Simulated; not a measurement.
Input and command of a calculation (plane waves; scalar-relativistic PAW potentials unless the input names others):

```yaml
crystal:
  lattice:
    - [3.5343813739, 0.0, 0.0]
    - [-1.7671906869, 3.0608640564, 0.0]
    - [0.0, 0.0, 6.8395673484]
  atoms:
    - { symbol: Ga, position: [0.6666666667, 0.3333333333, 0.50005449] }
    - { symbol: Ga, position: [0.3333333333, 0.6666666667, 5.449e-05] }
    - { symbol: P, position: [0.6666666667, 0.3333333333, 0.87394551] }
    - { symbol: P, position: [0.3333333333, 0.6666666667, 0.37394551] }
basis:
  ecutwfc: 420
kpoints:
  mp_grid: { grid: [12, 12, 4] }
hamiltonian:
  xc: lda
scf:
  occupations: { method: gaussian, width: 0.05 }
  mixing: { algorithm: anderson, beta: 1.5, ndim: 1, preconditioner: none }
  max_iter: 75
output:
  forces: true
  eigenvalues: true
  stress: true
```

```bash
dft run input.yaml --threads 1 --pin off --max-ram 2560MiB --backend cpu --events-out ev --progress --plain --runs-dir out
```

Q: What will the program do with this input?

A: The program refuses it, because of mixing far too strong (scf.mixing: not typed → {"algorithm": "anderson", "beta": 1.5, "ndim": 1, "preconditioner": "none"}). Without that key it is accepted.

Abridged log:
```
Error: invalid value for `scf.mixing.beta`: must be finite and in (0, 1]; got 1.5
```